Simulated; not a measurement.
Charge transition levels of the Li interstitial in ZnSnO3, term by term

Theory: DFT PBE, scalar-relativistic, plane waves, PAW. (420 eV cutoff, 2×2×2 k-mesh, shifted by half a step, Gaussian smearing of 0.01 eV, collinear spin in charge 0 alone)

Host crystal, relaxed:

```
Zn Sn O
1.0
     2.68581    1.55065    4.75938
    -2.68581    1.55065    4.75938
     0.00000   -3.10131    4.75938
Zn Sn O
2 2 6
Direct
  0.36636 0.36636 0.36636
  0.63364 0.63364 0.63364
  0.15017 0.15017 0.15017
  0.84983 0.84983 0.84983
  0.05055 0.44547 0.75978
  0.75978 0.05055 0.44547
  0.44547 0.75978 0.05055
  0.94945 0.55453 0.24022
  0.55453 0.24022 0.94945
  0.24022 0.94945 0.55453
```

The Li interstitial was set at (0.000, 0.000, 0.000) of the host cell, in a supercell of 40 sites (476 Å³), relaxed at fixed cell in each charge q, from a start with the atoms near it displaced at random. The host's Kohn–Sham gap is 1.32 eV and its static dielectric constant 16.6 (mean). For each charge: the supercell's free energy over the neutral one with q electrons exchanged at the valence band top, F(q) − F(0) + qE_v; the image-charge term; and the term that aligns the potential far from the defect with the host's.

```csv
q,F(q) − F(0) + qE_v (eV),image charge (eV),alignment (eV)
+1,-2.870,0.163,0.033
0,0.000,0.000,0.000
```

Question: Add the terms and find the levels between neighbouring charges, ε(q/q′) = [A(q′) − A(q)]/(q − q′), with and without the two corrections.

Answer: A(q): -2.674 eV for +1, 0.000 eV for 0.
| level | corrected (eV over E_v) | uncorrected (eV) |
| --- | --- | --- |
| (+1/0) | 2.67 | 2.87 |

As a check, a point charge in a simple cubic cell of this volume has q²αe²/(2εL) = 0.158 q² eV (e² = 14.40 eV Å, α = 2.837, L = 7.81 Å); the shape of the real cell and the anisotropy of ε can change it somewhat. The term grows as q², so it pushes donor levels down and acceptor levels up.

Question: Which of these charges is lowest with the Fermi level at the valence band top, at mid-gap and at the conduction band bottom?

Answer: The line A(q) + qE_F that lies lowest gives the charge: +1 at E_F = 0.00 eV, +1 at E_F = 0.66 eV, +1 at E_F = 1.32 eV. (+1/0) falls outside this Kohn–Sham gap, so the change of charge isn't reached within it; the real gap is usually wider and may hold a localised level, while a level that comes from a carrier in the host's bands only marks the band edge and moves with it. In charge 0 the cell has partly filled levels, from a carrier spread over the host's bands, a defect level that the small cell broadens into a band, or a degenerate defect level, so the levels beside it are doubtful. In charge 0 the extra carrier may sit in the host's bands, sampled away from their edge; a term of -1.35 eV would put the level beside it at that edge (it also undoes corrections that don't apply to a spread carrier) and isn't included above. Charges beyond those computed could lie lower near the band edges.

Question: The neutral defect forms at -0.36 eV with atoms taken from and returned to the elements. What are the formation energies at those three Fermi levels, and what share of sites would hold the defect at 1200 K with E_F at mid-gap, if the host still stood at that temperature?

Answer: E_f = E_f(0) + A(q) + qE_F = -3.04, -2.38, -1.71 eV. With E_f this low the dilute formula fails: the defect would form in large numbers and pin the Fermi level, or these chemical potentials lie outside the host's range of stability. This is the Li-rich limit; a poorer supply of Li, or a competing compound of it, raises E_f. The small cell and the narrow Kohn–Sham gap leave errors of tenths of an eV or more.

Of the two charge states computed, Li⁺ is the lower throughout the Kohn–Sham gap, with or without the corrections, which suggests donor behaviour. The chemistry favours this: lithium's 2s electron lies high in energy, while the empty Sn 5s states, mixed with Zn 4s and antibonding O 2p character, give an oxide of this kind a low, dispersive conduction band. The electron is therefore probably released to the host, leaving a closed-shell ion held by the electrostatic attraction of the surrounding oxide ions. On that reading, the nominal (+1/0) value reflects the filling of host states and is no measure of a donor ionisation energy.

The formation energy of Li⁺ rises with the Fermi level because the released electron goes to a reservoir of increasing energy, so incorporation is easiest in p-type material, where the donor would compensate holes. Whether lithium makes the oxide n-type overall remains open, since Li substituting for Zn would be expected to act as an acceptor and could offset the interstitial.

Time and hardware: 7 of the runs behind this needed 3.1 s to 2.9 min of wall time each (median 10 s), on 1 to 4 threads of Intel Xeon Platinum 8488C (Sapphire Rapids) or virtual AMD Turin (Zen 5), where recorded. Among them: PBE single point (40 atoms), 3.1 s on 4 threads; PBE relaxation (2 runs, 41 atoms), 48 s to 2.9 min each on 4 threads. Launch command of the longest: `dft run input.yaml --threads 4 --pin off --max-ram 10240MiB --backend cpu --events-out ev --progress --plain --runs-dir out`. Each time covers all that its run computed. Some machines were shared, so the times are rough. The program was a development build.
